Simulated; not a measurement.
## Deforming BAs

```yaml
crystal:
  lattice:
    - [0.00000, 2.38850, 2.38850]
    - [2.38850, 0.00000, 2.38850]
    - [2.38850, 2.38850, 0.00000]
  atoms:
    - { symbol: B, position: [0.00000, 0.00000, 0.00000] }
    - { symbol: As, position: [0.75000, 0.75000, 0.75000] }
```

Atoms are numbered in the order listed.

The cell is COD entry 9008833, as deposited and not checked against the literature; nothing was relaxed.

Level of theory: DFT, PBE, PAW with the program's default frozen-core files, scalar-relativistic.

Settings: a Γ-centred 15×15×15 k mesh, Fermi–Dirac smearing of 0.03 eV, cutoff 420 eV, no spin polarisation.

The unchanged cell is at 2.77 GPa.

Semilocal functionals give too small gaps.

x, y and z are the Cartesian axes of the cell as listed; fractional coordinates follow a strain, and an engineering shear is twice the off-diagonal strain component.

Vzz stands for the principal value of largest size of the field-gradient tensor, whatever its axis.

Q: One change gave: energy change +9.0 meV/atom; stress change (xx, yy, zz, yz, xz, xy) 0.24, 0.24, 0.24, 3.52, 3.52, 3.52 GPa, compression positive; change of the force on B1 (0.170, 0.170, 0.170) eV/Å; Vzz in 10²¹ V/m²: B1 0 → -0.21 (η = 0.00), As2 0 → -2.48 (η = 0.00); gap on the k mesh 1.18 → 1.14 eV. Which change was it?
A. equal xy, yz and zx engineering shear strains of -2 %
B. equal xy, yz and zx engineering shear strains of -3 %
C. equal xy, yz and zx engineering shear strains of -1 %
D. equal xy, yz and zx engineering shear strains of +1 %
E. equal xy, yz and zx engineering shear strains of +3 %
F. equal xy, yz and zx engineering shear strains of +2 %

A: A. For equal xy, yz and zx engineering shear strains of -3 %: energy change +20.6 meV/atom; stress change (xx, yy, zz, yz, xz, xy) 0.54, 0.54, 0.54, 5.38, 5.38, 5.38 GPa, compression positive; change of the force on B1 (0.274, 0.274, 0.274) eV/Å; Vzz in 10²¹ V/m²: B1 0 → -0.32 (η = 0.00), As2 0 → -3.78 (η = 0.00); gap on the k mesh 1.18 → 1.11 eV. For equal xy, yz and zx engineering shear strains of -1 %: energy change +2.2 meV/atom; stress change (xx, yy, zz, yz, xz, xy) 0.06, 0.06, 0.06, 1.73, 1.73, 1.73 GPa, compression positive; change of the force on B1 (0.079, 0.079, 0.079) eV/Å; Vzz in 10²¹ V/m²: B1 0 → -0.11 (η = 0.00), As2 0 → -1.22 (η = 0.00); gap on the k mesh 1.18 → 1.16 eV. For equal xy, yz and zx engineering shear strains of +2 %: energy change +8.5 meV/atom; stress change (xx, yy, zz, yz, xz, xy) 0.23, 0.23, 0.23, -3.29, -3.29, -3.29 GPa, compression positive; change of the force on B1 (-0.126, -0.126, -0.126) eV/Å; Vzz in 10²¹ V/m²: B1 0 → 0.21 (η = 0.00), As2 0 → 2.34 (η = 0.00); gap on the k mesh 1.18 → 1.14 eV. For equal xy, yz and zx engineering shear strains of +1 %: energy change +2.2 meV/atom; stress change (xx, yy, zz, yz, xz, xy) 0.06, 0.06, 0.06, -1.67, -1.67, -1.67 GPa, compression positive; change of the force on B1 (-0.068, -0.068, -0.068) eV/Å; Vzz in 10²¹ V/m²: B1 0 → 0.11 (η = 0.00), As2 0 → 1.19 (η = 0.00); gap on the k mesh 1.18 → 1.17 eV. For equal xy, yz and zx engineering shear strains of +3 %: energy change +18.9 meV/atom; stress change (xx, yy, zz, yz, xz, xy) 0.50, 0.50, 0.50, -4.86, -4.86, -4.86 GPa, compression positive; change of the force on B1 (-0.174, -0.174, -0.174) eV/Å; Vzz in 10²¹ V/m²: B1 0 → 0.32 (η = 0.00), As2 0 → 3.46 (η = 0.00); gap on the k mesh 1.18 → 1.10 eV.

Cost: 7 timed runs behind this (inputs of 2 atoms) took 7.5 to 24 s of wall time each (median 8 s), on one thread of Intel Xeon Platinum 8488C (Sapphire Rapids), where recorded. Some hosts were shared with other jobs. The program was a development build.
